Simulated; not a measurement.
Geometry optimisation: input, command and trajectory.

```yaml
crystal:
  lattice:
    - [8.2914065305, 0.0, 0.0]
    - [0.0, 4.3514625998, 2.5143026755]
    - [0.0, -4.3087881788, 2.4389103848]
  atoms:
    - { symbol: Si, position: [0.9371575806, 0.6692713652, 0.3399367083] }
    - { symbol: Si, position: [0.4372095135, 0.339781561, 0.6688329863] }
    - { symbol: Si, position: [0.5628424194, 0.6692713652, 0.3399367083] }
    - { symbol: Si, position: [0.0627904865, 0.339781561, 0.6688329863] }
    - { symbol: O, position: [-0.003113997, 0.6071777033, 0.6102120654] }
    - { symbol: O, position: [0.5406444591, 0.0304519199, 0.4588051295] }
    - { symbol: O, position: [0.25, 0.2669346577, 0.5735415475] }
    - { symbol: O, position: [0.4564588335, 0.4576056116, 0.0332798216] }
    - { symbol: O, position: [0.75, 0.5784940103, 0.2583300204] }
    - { symbol: O, position: [0.0435411665, 0.4576056116, 0.0332798216] }
    - { symbol: O, position: [0.503113997, 0.6071777033, 0.6102120654] }
    - { symbol: O, position: [0.9593555409, 0.0304519199, 0.4588051295] }
basis:
  ecutwfc: 500
kpoints:
  mp_grid: { grid: [4, 6, 6] }
hamiltonian:
  xc: r2scan
scf:
  occupations: { method: gaussian, width: 0.02 }
output:
  forces: true
  stress: true
  eigenvalues: true
  write_density: true
  write_potential: true
  elf: true
  volumetric_format: npy
relax:
  adjacent_minimum: "off"
  f_tol: 0.008
  max_steps: 40
```

```bash
dft run input.yaml --threads 2 --pin off --max-ram 5120MiB --backend cpu --events-out ev --progress --plain --runs-dir out
```

Theory: DFT r2SCAN, scalar-relativistic, plane waves, PAW.

Of 4 frames 4 are shown, positions in Å and forces in eV/Å; the SCF threshold varies from step to step.

```xyz
12
Lattice="8.2914 0.0000 0.0000 0.0000 4.3515 2.5143 0.0000 -4.3088 2.4389" Properties=species:S:1:pos:R:3:forces:R:3 pbc="T T T" step=1 free_energy_over_end_meV_per_atom=1.49
Si    7.7704    1.4476    2.5118   -0.2382    0.3074    0.0596
Si    3.6251   -1.4033    2.4855   -0.1267    0.0831   -0.3749
Si    4.6668    1.4476    2.5118    0.2382    0.3074    0.0596
Si    0.5206   -1.4033    2.4855    0.1267    0.0831   -0.3749
O    -0.0258    0.0128    3.0149    0.0649   -0.2399    0.1975
O     4.4827   -1.8444    1.1955    0.0118    0.0661   -0.0216
O     2.0729   -1.3097    2.0700    0.0000    0.0514   -0.0561
O     3.7847    1.8479    1.2317   -0.0526   -0.2616    0.1807
O     6.2186    1.4042    2.0846    0.0000    0.0384   -0.0265
O     0.3610    1.8479    1.2317    0.0526   -0.2616    0.1807
O     4.1715    0.0128    3.0149   -0.0649   -0.2399    0.1975
O     7.9544   -1.8444    1.1955   -0.0118    0.0661   -0.0216
12
Lattice="8.2914 0.0000 0.0000 0.0000 4.3515 2.5143 0.0000 -4.3088 2.4389" Properties=species:S:1:pos:R:3:forces:R:3 pbc="T T T" step=2 free_energy_over_end_meV_per_atom=0.89
Si    7.7692    1.4488    2.5134   -0.1400    0.1924    0.0215
Si    3.6238   -1.4038    2.4833   -0.0743    0.0603   -0.2222
Si    4.6679    1.4488    2.5134    0.1400    0.1924    0.0215
Si    0.5219   -1.4038    2.4833    0.0743    0.0603   -0.2222
O    -0.0255    0.0110    3.0182    0.0330   -0.1498    0.1578
O     4.4838   -1.8414    1.1946    0.0190    0.0528   -0.0222
O     2.0729   -1.3082    2.0655    0.0000    0.0332   -0.0528
O     3.7833    1.8444    1.2322   -0.0530   -0.1873    0.1035
O     6.2186    1.4057    2.0846    0.0000    0.0302   -0.0241
O     0.3624    1.8444    1.2322    0.0530   -0.1873    0.1035
O     4.1712    0.0110    3.0182   -0.0330   -0.1498    0.1578
O     7.9534   -1.8414    1.1946   -0.0190    0.0528   -0.0222
12
Lattice="8.2914 0.0000 0.0000 0.0000 4.3515 2.5143 0.0000 -4.3088 2.4389" Properties=species:S:1:pos:R:3:forces:R:3 pbc="T T T" step=3 free_energy_over_end_meV_per_atom=0.01
Si    7.7687    1.4486    2.5127   -0.0067    0.0038    0.0021
Si    3.6240   -1.4032    2.4842   -0.0024    0.0010   -0.0026
Si    4.6684    1.4486    2.5127    0.0067    0.0038    0.0021
Si    0.5217   -1.4032    2.4842    0.0024    0.0010   -0.0026
O    -0.0471    0.0005    3.0401   -0.0103    0.0099    0.0054
O     4.4722   -1.8282    1.1818   -0.0004   -0.0091   -0.0025
O     2.0729   -1.2772    2.0731    0.0000   -0.0193   -0.0005
O     3.7758    1.8169    1.2225   -0.0137   -0.0019   -0.0103
O     6.2186    1.4238    2.0778    0.0000    0.0119    0.0163
O     0.3699    1.8169    1.2225    0.0137   -0.0019   -0.0103
O     4.1928    0.0005    3.0401    0.0103    0.0099    0.0054
O     7.9649   -1.8282    1.1818    0.0004   -0.0091   -0.0025
12
Lattice="8.2914 0.0000 0.0000 0.0000 4.3515 2.5143 0.0000 -4.3088 2.4389" Properties=species:S:1:pos:R:3:forces:R:3 pbc="T T T" step=4 free_energy_over_end_meV_per_atom=0.00
Si    7.7687    1.4489    2.5121   -0.0017    0.0001   -0.0008
Si    3.6241   -1.4034    2.4846   -0.0005    0.0011   -0.0007
Si    4.6684    1.4489    2.5121    0.0017    0.0001   -0.0008
Si    0.5216   -1.4034    2.4846    0.0005    0.0011   -0.0007
O    -0.0512   -0.0006    3.0396   -0.0012    0.0012    0.0009
O     4.4706   -1.8295    1.1819   -0.0002   -0.0021    0.0000
O     2.0729   -1.2768    2.0743    0.0000   -0.0012    0.0002
O     3.7737    1.8157    1.2226   -0.0007    0.0003   -0.0006
O     6.2186    1.4300    2.0775    0.0000   -0.0001    0.0023
O     0.3720    1.8157    1.2226    0.0007    0.0003   -0.0006
O     4.1969   -0.0006    3.0396    0.0012    0.0012    0.0009
O     7.9665   -1.8295    1.1819    0.0002   -0.0021    0.0000
```

The run took 2.3 min on 2 threads of Intel(R) Xeon(R) Platinum 8375C CPU @ 2.90GHz (Ice Lake), with other jobs on the host, peak memory 1.3 GiB.